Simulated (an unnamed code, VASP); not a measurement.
# ZrO2 in VASP and in the unnamed code

```
Zr O
1.0
     3.59610    0.00000    0.00000
     0.00000    3.59610    0.00000
     0.00000    0.00000    5.17700
Zr O
2 4
Direct
  0.50000 0.50000 0.50000
  0.00000 0.00000 0.00000
  0.50000 0.00000 0.79700
  0.50000 0.00000 0.29700
  0.00000 0.50000 0.70300
  0.00000 0.50000 0.20300
```

Alike in both runs: task single point; functional PBE; dispersion D4; k mesh 7 × 7 × 5; occupations fermi-dirac, width 0.05 eV; no spin polarisation.

```csv
,VASP,unnamed code
version,VASP 6.6.1,unnamed code
potentials or method,"VASP PAW PBE potentials, release 64 (Zr_sv, O)",unnamed-code PAW
plane-wave cutoff (eV),520,420
valence electrons in the cell,48,48
```

|  | VASP | unnamed code | unnamed code less VASP |
| --- | --- | --- | --- |
| gap on the k mesh at the Fermi level (eV) | 4.01 | 4.02 | +0.008 |
| least direct gap on the mesh (eV) | 4.12 | 4.13 | +0.009 |
| pressure (GPa) | 2.0 | 1.6 | -0.37 |
| largest component of the traceless stress (GPa) | 0.66 | 0.72 | +0.060 |
| rms of the force components (eV/Å) | 0.024 | 0.031 | +0.0074 |
| dispersion energy (meV/atom) | -207.5 | -207.6 | -0.10 |

Atom by atom the forces differ by 0.007 eV/Å (rms over components).

Caveats: an odd mesh through Γ misses points on the zone boundary, where band edges often lie (VASP); odd divisions of the mesh miss points on the zone boundary, where band edges often lie, so the gap on the mesh can be too wide (unnamed code); the pressure holds a Pulay correction of +0.7 GPa for the finite cutoff (unnamed code). PBE gaps usually lie below the measured ones, often by a third to a half.

How long it took:

- unnamed code: 1.8 s of wall time on 2 threads of an AMD EPYC 7R43 (Zen 3), started by `dft run input.yaml --threads 2 --pin off --max-ram 5120MiB --backend cpu --events-out ev --progress --plain --runs-dir out`.

Each run was timed once on a shared host, so it is rough. A run may also have computed things that aren't shown. The unnamed code was a development build.
